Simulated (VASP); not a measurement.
Write the native input for VASP 6.6.1 that does the following.

* Task: relaxation of cell and atoms
* Functional: PBEsol
* Potentials or basis: VASP PAW PBE potentials, release 64 (Cs_sv, Bi_d, Br)
* Cutoff: 600 eV
* k mesh: 6 × 6 × 3
* Occupations: gaussian, width 0.03 eV
* Spin: no spin polarisation
* Target pressure: 1.3 GPa
* Further INCAR settings: ALGO = Normal; EDIFF = 1e-07; IBRION = 2; EDIFFG = -0.005; NSW = 90; ISIF = 3
* Target pressure: 1.3 GPa

The structure of Cs3Bi2Br9 lies in POSCAR:

```
Cs3Bi2Br9                               
1.0
    7.6895226617     -0.0000000000      0.0000000000
   -3.8447613309      6.6593219681      0.0000000000
   -0.0000000000     -0.0000000000      9.5851259073
  Cs              Bi              Br            
     3     2     9
Direct
     0.6666666667000030    0.3333333332999970    0.6639625302479881
     0.3333333332999970    0.6666666667000030    0.3360374697520118
     0.0000000000000000    0.0000000000000000    0.0000000000000000
     0.6666666667000030    0.3333333332999970    0.1964270959135934
     0.3333333332999970    0.6666666667000030    0.8035729040864066
     0.5000000000000000    0.5000000000000000    0.0000000000000000
     0.5000000000000000    0.0000000000000000    0.0000000000000000
     0.0000000000000000    0.5000000000000000    0.0000000000000000
     0.3186205912805707    0.1593102956402903    0.3445405032173008
     0.8406897043597124    0.1593102956402903    0.3445405032173008
     0.8406897043597098    0.6813794087194264    0.3445405032173008
     0.1593102956402903    0.3186205912805735    0.6554594967826991
     0.1593102956402874    0.8406897043597098    0.6554594967826991
     0.6813794087194295    0.8406897043597098    0.6554594967826991
```

These files were run (other wordings do the same):

INCAR

```
SYSTEM = Cs3Bi2Br9
PREC = Accurate ; ENCUT = 600
EDIFF = 1E-7 ; ISMEAR = 0
SIGMA = 0.03 ; LREAL = .False.
LASPH = .True. ; NELM = 80
ALGO = Normal ; ISIF = 3
LWAVE = .False. ; LCHARG = .False.
GGA = PS ; IBRION = 2
NSW = 90 ; EDIFFG = -0.005
PSTRESS = 13.0 ; KPAR = 4
```

KPOINTS

```
regular mesh
0
Gamma
  6 6 3
  0 0 0
```

Potentials or basis: VASP PAW PBE potentials, release 64 (Cs_sv, Bi_d, Br).

Launch:

```sh
$ cat potpaw_PBE.64/Cs_sv/POTCAR potpaw_PBE.64/Bi_d/POTCAR potpaw_PBE.64/Br/POTCAR > POTCAR
$ mpirun -np 4 vasp_std > vasp.out
```

Results of the run:

| Property | Result |
| --- | --- |
| Pressure after relaxing | 1.3 GPa |
| Largest force after relaxing | 0.005 eV/Å |
| Band gap on the k mesh | 2.21 eV, indirect (least direct gap 2.27 eV) |

Caveat: the relaxation stopped at its first step, so nothing moved; the cell is relaxed towards a set pressure, so the enthalpy falls and the energy may rise; the PAW data sets were made with another functional, which shifts forces and pressure a little; spin-orbit coupling is left out, which as a rule narrows the gap of such compounds by several tenths of an eV; an odd mesh through Γ misses points on the zone boundary, where band edges often lie.

Run time: 8 min on 4 MPI ranks on Intel(R) Xeon(R) Platinum 8488C (Sapphire Rapids), on a shared host, peak memory 1.1 GiB a rank.
